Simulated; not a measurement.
HfO₂ (Fm-3m): G0W0 against its settings

HfO₂ (Fm-3m) from a database structure, relaxed with r2SCAN; one-shot G0W0 without spin-orbit coupling. No spin polarisation and no zero-point or thermal motion.

```xyz
3
Lattice="0.0000 2.5292 2.5292 2.5292 0.0000 2.5292 2.5292 2.5292 0.0000" Properties=species:S:1:pos:R:3 pbc="T T T"
Hf    0.0000    0.0000    0.0000
O     3.7938    3.7938    3.7938
O     1.2646    1.2646    1.2646
```

Gaps are read over the mesh points alone. G0W0 here is at a finite number of bands, screening cutoff and k mesh, not at the basis limit.
```tsv
start	potentials	frequency model	mesh	empty bands	screening cutoff (eV)	Kohn-Sham gap (eV)	G0W0 gap (eV)
PBE	PAW	contour deformation	6×6×6	96	120	3.80	5.12
PBE	PAW	contour deformation	6×6×6	239	220	3.80	5.25
PBE	PAW	contour deformation	6×6×6	440	300	3.80	5.30
HSE06	PAW	contour deformation	6×6×6	239	220	5.41	5.91
r2SCAN	PAW	contour deformation	6×6×6	239	220	4.30	5.49
PBE0	PAW	contour deformation	6×6×6	239	220	6.16	6.11
PBE	PAW	Godby-Needs pole	6×6×6	239	220	3.80	5.20
PBE	PAW	contour deformation	8×8×8	52	80	3.80	5.06
PBE	norm-conserving	contour deformation	6×6×6	239	220	3.84	5.33
```

G0W0 moves the gap on the mesh from 3.80 eV (PBE) to 5.30 eV (direct at X). Renormalisation factors Z lie between 0.76 and 0.82.

Raising bands and cutoff together moves the gap by +0.13 eV (120 to 220 eV), then +0.05 eV (220 to 300 eV); the last step is still large, so the basis limit isn't reached. Starting from HSE06 (5.41 eV against PBE's 3.80 eV) gives 5.91 eV, +0.66 eV from G0W0@PBE at the same screening cutoff. Starting from r2SCAN (4.30 eV against PBE's 3.80 eV) gives 5.49 eV, +0.24 eV from G0W0@PBE at the same screening cutoff. Starting from PBE0 (6.16 eV against PBE's 3.80 eV) gives 6.11 eV, +0.86 eV from G0W0@PBE at the same screening cutoff. The Godby-Needs plasmon pole differs from contour deformation by -0.05 eV. Norm-conserving potentials (wave cutoff 1240 eV against 420 eV) shift the quasiparticle gap by +0.08 eV and the PBE gap by +0.04 eV. r2SCAN runs take a wave cutoff of 500 eV.

Run times: 9 timed runs behind this (inputs of 3 atoms) took 6.4 to 31 s of wall time each (median 22 s), on one NVIDIA H100 GPU, with 4 threads of AMD EPYC 7R13 (Zen 3). The hosts were shared with other jobs. The program was a development build.
